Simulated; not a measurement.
Runs of the program on CrN. It takes space group P4/nmm (No. 129, tetragonal). Conventional cell: a = 2.932 Å, b = 2.932 Å, c = 4.135 Å, α = 90.00°, β = 90.00°, γ = 90.00°. Around Cr (site symmetry 4mm) lie 6 N at 2.05 to 2.09 Å. Around N (site symmetry 4mm) lie 6 Cr at 2.05 to 2.09 Å. The cell is a database's computed one.

| spin | fixed moment (μB) | pressure (GPa) | moment (μB) | largest force (eV/Å) |
| --- | --- | --- | --- | --- |
| collinear, ferromagnetic start | 7.5 | 22.4 | 7.50 | (c) |
| collinear, ferromagnetic start | 4.5 | -13.7 | 4.50 | (b) |
| collinear, ferromagnetic start | 12.0 | 112.6 | 12.00 | 1.14 |
| collinear, ferromagnetic start | 9.0 | 49.2 | 9.00 | 1.40 |
| collinear, ferromagnetic start | 1.5 | -28.9 | 1.50 | 0.55 |
| collinear, ferromagnetic start | 6.0 | (a) | 6.00 | 1.25 |
| collinear, ferromagnetic start | 3.0 | -23.6 | 3.00 | 0.38 |
| collinear, program default start | 0.0 | -30.6 | 0.00 | 0.71 |

Alike in all rows: task single point; level PBEsol; potentials or basis built-in PAW; cell as given; k mesh 8 × 8 × 6; cutoff (eV) 420; smearing fermi-dirac 0.05 eV.

**Question.** Estimate the missing entries.

**Answer.** (a) 2.6; (b) 0.31; (c) 1.75.

Caveats: the total moment is fixed, so each spin has its own Fermi level; the PAW data sets come from PBE, with cores solved anew for the run's functional, which leaves a small shift of forces and pressure; the thresholds are loose for stress; forces of over 1 eV/Å show positions far from the minimum, so gaps and moduli don't describe the material at rest (some runs); the pressure on the cell as given is tens of GPa (some runs).

Run times: 8 timed runs behind this (PBEsol single point; inputs of 4 atoms) needed 2.4 to 4.8 s of wall time each (median 3.5 s), on 2 threads of Intel Xeon Platinum 8259CL (Skylake/Cascade Lake). Launch command: `dft run input.yaml --threads 2 --pin off --max-ram 5632MiB --backend cpu --events-out ev --progress --plain --runs-dir out`. The hosts were shared, so the times are rough. The program was a development build.
